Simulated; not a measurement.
The system is ThSi2.

```
Th Si
1.0
     3.98500    0.00000    0.00000
    -1.99250    3.45111    0.00000
     0.00000    0.00000    4.22000
Th Si
1 2
Direct
  0.00000 0.00000 0.00000
  0.66667 0.33333 0.50000
  0.33333 0.66667 0.50000
```

* Program: an electronic-structure code
* Task: relaxation of cell and atoms
* Functional: RPBE
* Potentials or basis: built-in PAW
* Cutoff: 420 eV (not typed: the program's choice for these potentials)
* k mesh: 8 × 8 × 6
* Occupations: fermi-dirac, width 0.05 eV
* Spin: no spin polarisation

At the start: volume 19.35 Å³/atom.

Q: Where does the relaxation end?

A: It ends after 7 steps and the volume is 20.77 Å³/atom (+7.4 %); space group P6/mmm (No. 191, to 0.05 Å).

Step by step:
| step | energy change (eV) | largest force (eV/Å) | volume (Å³) |
| --- | --- | --- | --- |
| 1 | 0.0000 | 0.0000 | 58.04 |
| 2 | -0.0896 | 0.0000 | 63.52 |
| 3 | -0.1494 | 0.0000 | 62.30 |
| 4 | -0.1495 | 0.0000 | 62.29 |
| 5 | -0.1503 | 0.0000 | 62.29 |
| 6 | -0.1503 | 0.0000 | 62.32 |
| 7 | -0.1503 | 0.0000 | 62.32 |

Final structure:
```
CELL_PARAMETERS angstrom
4.15154 0.00000 0.00000
-2.07577 3.59534 0.00000
0.00000 0.00000 4.17506
ATOMIC_POSITIONS crystal
Th 0.00000 0.00000 0.00000
Si 0.66667 0.33333 0.50000
Si 0.33333 0.66667 0.50000
```

Caveat: the plane-wave basis is chosen anew once the cell has moved, so the energies of steps on either side of that aren't comparable; the PAW data sets come from PBE, with cores solved anew for the run's functional, which leaves a small shift of forces and pressure.

Cost: the RPBE cell relaxation behind this (3 atoms in its input) took 13 s on 2 threads of Arm Neoverse V1, with a peak memory of 0.38 GiB. The command was `dft run input.yaml --threads 2 --pin off --max-ram 5632MiB --backend cpu --events-out ev --progress --plain --runs-dir out`. The host was shared, and the program was a development build.
